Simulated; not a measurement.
Exact exchange in Fe₂C: computed gaps, pressures and moments at one geometry

```cif
data_structure
_symmetry_space_group_name_H-M 'P 1'
_symmetry_Int_Tables_number 1
_cell_length_a 4.2792
_cell_length_b 4.7314
_cell_length_c 2.8240
_cell_angle_alpha 90.000
_cell_angle_beta 90.000
_cell_angle_gamma 90.000
_cell_volume 57.18
loop_
_atom_site_label
_atom_site_type_symbol
_atom_site_fract_x
_atom_site_fract_y
_atom_site_fract_z
_atom_site_occupancy
Fe1 Fe 0.25177 0.65709 0.00000 1
Fe2 Fe 0.74823 0.34291 0.00000 1
Fe3 Fe 0.24823 0.15709 0.50000 1
Fe4 Fe 0.75177 0.84291 0.50000 1
C1 C 0.00000 0.00000 0.00000 1
C2 C 0.50000 0.50000 0.50000 1
```

All runs: unnamed code, plane waves and PAW, scalar-relativistic (no spin–orbit coupling), 4×4×6 k-mesh, Gaussian smearing of 0.05 eV. Semilocal reference PBE, ferromagnetic start: gap zero (metallic on this mesh), pressure -2.4 GPa, largest spin moment 1.58 μB. The hybrids carry no U.

**Question.** How do gap and pressure depend on the exact exchange?

**Answer.** 
```csv
functional,gap,pressure (GPa),stress xx / yy / zz (GPa),largest spin moment in an atom's sphere (μB),cutoff (eV),core-seconds
"HSE06-type hybrid with an exact-exchange fraction of 0.15 and a screening parameter of 0.5 Å⁻¹, ferromagnetic start",zero (metallic on this mesh),-0.1,-1.4 / 4.0 / -2.9,2.00,420,400
"PBE0-type hybrid with an exact-exchange fraction of 0.2, ferromagnetic start",zero (metallic on this mesh),-0.7,-2.1 / 6.4 / -6.4,2.09,420,1200
```

On shared hosts the hybrid runs at the reference's cutoff took roughly 27 to 84 times the core time of the semilocal one on the same mesh, with some more bands. Of 4 runs of this kind 2 are left out: 2 didn't converge.

Caveats: at least one run has a pressure over 8 GPa or diagonal stresses over 5 GPa apart; core times come from shared hosts and scatter; exact exchange suits metals badly: it inflates moments and thins the states at the Fermi level; filled bands differ between k-points; gaps are read on a coarse mesh; not tested for a lower state; only parallel moments were run, and the real order may differ; stress loosely converged; the mesh of this hybrid run is coarse for a metal.

Hardware for the timed runs behind this: 4 threads of Arm Neoverse V1. The machines were shared, and the program was a development build.
